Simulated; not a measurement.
Bond compression in NbIr

```
Nb Ir
1.0
     2.85035    0.00000    0.00000
     0.00000    2.85035    0.00000
     0.00000    0.00000    3.86100
Nb Ir
1 1
Direct
  0.50000 0.50000 0.50000
  0.00000 0.00000 0.00000
```

The cell is entry 1538113 of the Crystallography Open Database, unrelaxed.

Its shortest bond, of 2.791 Å between atom 1 (Nb) and the nearest image of atom 2 (Ir), is scaled by moving both atoms along it, with the cell held. The force apart is half the difference of the two atoms' forces along the bond; it holds the pull and push of their other neighbours too.

All numbers are PBE results (scalar-relativistic) from the program, with a Γ-centred 11×11×8 k mesh, Fermi–Dirac smearing of 0.05 eV, no spin polarisation. Methods: LAPW: all electrons, basis error target 1 meV/atom; PAW: frozen-core files, cutoff 420 eV.

Energies are extrapolated to zero smearing and count from the unscaled cell; pressure is positive in compression; gaps take the mesh and a band path. No temperature or zero-point motion is included.

Spin–orbit coupling is left out, which matters for the heavy atoms.

```
bond (Å)  force apart (eV/Å)  P LAPW (GPa)  ΔE LAPW (eV/atom)  P PAW − LAPW (GPa)  ΔE PAW − LAPW (meV/atom)  force PAW − LAPW (eV/Å)
   2.791                0.00             ?              0.000                0.00                       0.0                    0.000
   2.623                1.34          9.06              0.055                0.01                      -0.2                   -0.002
   2.289                5.32             ?              0.578                0.01                      -0.7                   -0.004
```

Q: What belongs in the row "2.289", column "P LAPW (GPa)"?

A: 32.0.

Q: What belongs in the row "2.791", column "P LAPW (GPa)"?

A: 6.46.

Q: How do the Löwdin populations by LAPW change from the unscaled cell to the last row, on the two atoms of the bond?

A: Nb1 4d 4.32 → 4.39, Ir2 5d 7.88 → 7.84 electrons an atom. These are projections on the shells that the free atoms fill; 0.22 e a cell lies outside them at the start and 0.21 e at the end.

Timing: 6 timed runs behind this (inputs of 2 atoms) took 3.3 s to 1.7 min of wall time each (median 13 s), on one thread of AMD EPYC 9R45 (Zen 5). Launch command: `dft run input.yaml --threads 1 --pin off --max-ram 2048MiB --backend cpu --events-out ev --progress --plain --runs-dir out`. The hosts were shared with other jobs. The program was a development build.
